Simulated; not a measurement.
# Compressing Cu$_{3}$Pt: a fit and a missing row

Cu$_{3}$Pt, Pm-3m, a = 3.666 Å. The structure is a COD entry; whether it is the stable form wasn't checked. The program: PBEsol, PAW, 420 eV, Γ-centred 12×12×12 mesh on 4 atoms, Gaussian smearing 0.10 eV; no spin polarisation. Symmetry fixes shape and atoms, so the cell is only scaled; pressure is positive in compression.

| V (Å³/atom) | P (GPa) |
| --- | --- |
| 10.844 | ? |
| 11.213 | 23.91 |
| 11.583 | 14.46 |
| 11.953 | 6.59 |
| 12.322 | 0.03 |
| 12.692 | -5.44 |
| 13.062 | -9.98 |
| 13.555 | -14.84 |

Take V0 = 12.322 Å³/atom, count pressures from its P0 = 0.03 GPa, fit the third-order Birch–Murnaghan form to the other rows, and predict the missing pressure.

With the Eulerian strain f = ½[(V0/V)^(2/3) − 1] and y = (P − P0)/[3f(1 + 2f)^(5/2)], the form is the line y = B0 + 1.5 B0 (B0′ − 4) f. Rows (f, y): 0.03245, 209.6; 0.02105, 206.1; 0.01024, 203.0; -0.00977, 196.1; -0.01907, 192.8; -0.03080, 188.7. Means f = 0.0006833, y = 199.38; Σ(Δf)² = 0.003006, ΣΔfΔy = 0.9966; the slope is their ratio. y = 199.2 + 331.6 f GPa, so B0 = 199.2 GPa and B0′ = 4 + 2 × (331.6)/(3 × 199.2) = 5.11. At V = 10.844, f = 0.04446, y = 213.94 and P = 35.34 GPa. The run gave 35.26 GPa, so the fit is 0.08 GPa too high, a small miss on the scale of the series.

Spin–orbit coupling is left out, which can shift energies with elements as heavy as these.

Wall-clock times with 4 atoms in the input, where recorded: PBEsol single point (7 runs), 7.9 to 12 s each; PBEsol cell relaxation, 60 s. They ran on one thread of various Arm Neoverse and Intel Xeon processors. Each time covers all that its run computed. The hosts were shared, so the times are rough. The program was a development build.
